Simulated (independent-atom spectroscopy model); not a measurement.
## Electron backscattering and penetration of MnAu₄

Material: MnAu₄, density 16.417 g/cm³ (from a DFT-relaxed cell). Simulated by single-scattering Monte Carlo in a thick homogeneous target (6000 tracks per energy, so values carry statistical noise): Dirac partial-wave elastic cross sections of free atoms and continuous slowing down by the Joy-Luo formula, without straggling or secondary electrons. Tracks are followed down to 3 % of the beam energy or 100 eV, whichever is larger.

Beam tilt 70° from the normal.

| beam (keV) | backscatter coefficient | mean exit energy / beam energy | depth holding 99 % of tracks (nm) | median deposition depth (nm) | radius holding 90 % of exits (nm) |
| --- | --- | --- | --- | --- | --- |
| 10 | 0.67 | 0.84 | 190 | 44 | 100 |
| 30 | 0.69 | 0.87 | 1000 | 270 | 510 |
| 50 | 0.70 | 0.87 | 2300 | 620 | 1200 |

Run: 1.6 s of CPU time on 1 thread of Intel(R) Xeon(R) Processor @ 2.60GHz (shared host), peak memory 0.87 GiB.
